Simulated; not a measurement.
**NaInSe2: one input, then a changed one**

The cell is the one relaxed in the Materials Project (mp-22473), not relaxed further here; entries there can be hypothetical.

First run: DFT, r2SCAN, all-electron LAPW, scalar-relativistic.

Command: `dft run input.yaml --threads 1 --pin off --max-ram 4096MiB --backend cpu --events-out ev --progress --plain --runs-dir out` The run took about 100 s on 1 thread of a shared machine.

```yaml
crystal:
  lattice:
    - [1.9984281123, 1.1537930086, 6.9526914879]
    - [-1.9984281123, 1.1537930086, 6.9526914879]
    - [0.0, -2.3075860172, 6.9526914879]
  atoms:
    - { symbol: Na, position: [0.5, 0.5, 0.5] }
    - { symbol: In, position: [0.0, 0.0, 0.0] }
    - { symbol: Se, position: [0.74074183, 0.74074183, 0.74074183] }
    - { symbol: Se, position: [0.25925817, 0.25925817, 0.25925817] }
kpoints:
  mp_grid: { grid: [7, 7, 7] }
  band_path:
    path:
      - [0.0, 0.0, 0.0]
      - [0.5, 0.5, 0.5]
      - [0.8149739272, 0.1850260728, 0.5]
      - [0.5, -0.1850260728, 0.1850260728]
      - [0.5, 0.0, 0.0]
      - [0.0, 0.0, 0.0]
      - [0.3425130364, -0.3425130364, 0.0]
      - [0.6574869636, 0.0, 0.3425130364]
      - [0.5, 0.0, 0.5]
    npoints: 8
scf:
  occupations: { method: fermi_dirac, width: 0.03 }
hamiltonian:
  xc: r2scan
  pseudopotentials: { kind: all_electron, lapw: { basis_error: 0.0005 } }
output:
  forces: true
  stress: true
  eigenvalues: true
  populations: true
  dos: { projected: true, de: 0.2, e_range: [-14, 8] }
```

Result: converged; pressure -0.01 GPa; largest force 0.022 eV/Å; gap on the k mesh 1.64 eV (the mesh can miss the band edges); 9 SCF iterations.

No spin–orbit coupling, which matters for the heavy atoms here.

The input is then changed:

```diff
@@ -25,4 +25,5 @@
 scf:
   occupations: { method: fermi_dirac, width: 0.03 }
+  algorithm: density_mixing
 hamiltonian:
   xc: r2scan
@@ -33,4 +34,3 @@
   eigenvalues: true
   populations: true
-  dos: { projected: true, de: 0.2, e_range: [-14, 8] }
```

(1) What does the second run give?

## Answers

(1) It converged; energy at zero smearing 0.0 meV/atom from the first run; pressure -0.01 GPa; largest force 0.022 eV/Å; gap on the k mesh 1.64 eV (the mesh can miss the band edges); 9 SCF iterations.
